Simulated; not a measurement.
## E(M) for AlRh (Pm-3m)

Geometry: a structure from the Materials Project; nothing is relaxed.

Settings: r²SCAN, 11×11×11 k mesh, Fermi–Dirac smearing of 0.03 eV. PAW means the program on its default frozen-core files; LAPW is all-electron LAPW. Site moments are integrated in spheres about the atoms, whose radii differ between the methods.

The reference run was typed so:

```yaml
crystal:
  lattice:
    - [2.97732247, 0.0, 0.0]
    - [0.0, 2.97732247, 0.0]
    - [0.0, 0.0, 2.97732247]
  atoms:
    - { symbol: Al, position: [0.0, 0.0, 0.0] }
    - { symbol: Rh, position: [0.5, 0.5, 0.5], spin: 1.0 }
magnetization:
  spin_polarized: true
kpoints:
  mp_grid: { grid: [11, 11, 11] }
scf:
  occupations: { method: fermi_dirac, width: 0.03 }
  lower_state_search: "off"
hamiltonian:
  xc: r2scan
  pseudopotentials: { kind: paw }
output:
  forces: true
  stress: true
  eigenvalues: true
  populations: true
  dos: { projected: true, de: 0.1, e_range: [-8, 5] }
  write_density: true
  write_potential: true
  elf: true
  volumetric_format: npy
```

Command: `dft run input.yaml --threads 1 --pin off --max-ram 3072MiB --backend cpu --events-out ev --progress --plain --runs-dir out`

The input for «total moment held at 0.4 μB» by PAW differs from it in these lines, output keys apart:

```diff
-    - { symbol: Rh, position: [0.5, 0.5, 0.5], spin: 1.0 }
+    - { symbol: Rh, position: [0.5, 0.5, 0.5], spin: 0.4 }
+  initial_magnetization: 0.4
+  spin_locking: { lock_magnetization: hard }
```

The input for «total moment held at 1.6 μB» by LAPW differs from it in these lines, output keys apart:

```diff
-    - { symbol: Rh, position: [0.5, 0.5, 0.5], spin: 1.0 }
+    - { symbol: Rh, position: [0.5, 0.5, 0.5], spin: 1.6 }
+  initial_magnetization: 1.6
+  spin_locking: { lock_magnetization: hard }
-  pseudopotentials: { kind: paw }
+  pseudopotentials: { kind: all_electron, lapw: { basis_error: 0.001 } }
```

The total moment M of the cell is held by giving each spin its own Fermi level. Half their difference over μB is the field that would hold M, so μB·B = dF/dM. Energies count from each method's free run. The held moment starts spread evenly over Rh2.

**Question.** Does the cell keep a net moment when the moments are free, and how does its energy change with a held moment?

**Answer.** The free run has no net moment (M = 0.00 μB). 
```csv
M (μB/cell),ΔF PAW (meV/cell),ΔF LAPW (meV/cell),"B, PAW (T)","largest site moment, PAW (μB)","pressure, PAW (GPa)"
0.00,0.0,0.0,–,0.00,0.2
0.20,+34.5,+34.2,+5870,0.17,0.6
0.40,+124.7,+123.7,+10284,0.34,1.9
0.60,+271.4,–,+14959,0.49,3.6
0.90,+564.2,–,+19073,0.71,6.9
1.20,+936.7,+932.7,+23546,0.91,10.2
1.60,+1570.8,+1565.4,+31388,1.15,15.6
```

**Question.** Check μB·B = dF/dM between M = 0.40 and 0.60 μB with the PAW numbers.

**Answer.** ΔF/ΔM = +146.7 meV / 0.20 = +733.3 meV per μB, which is +12668 T with μB = 0.05788 meV/T. The mean of the two holding fields is +12622 T. The slope equals the mean of B over the step, so the two agree where B(M) is nearly straight between its ends, and here they lie within a tenth of each other.

Separate runs put a uniform field on the spins (g = 2):

```csv
field (T),M PAW (μB/cell),M LAPW (μB/cell)
500,0.031,0.031
1000,0.052,0.053
```

The PAW files were made with PBE; the program remakes their cores once for the run's functional and then keeps them frozen. The runs typed with the search for lower states off end where their start leads. r²SCAN is known to give itinerant transition metals moments and polarisation energies that are too large. None of this fixes the real material's magnetic order: only patterns that fit the cell were computed, at zero temperature, with a functional that can overstate moments.

Cost: 19 timed runs behind this (inputs of 2 atoms) took 3.7 to 56 s of wall time each (median 15 s), on one thread of Arm Neoverse V1. The hosts were shared, so the times are rough. The program was a development build.
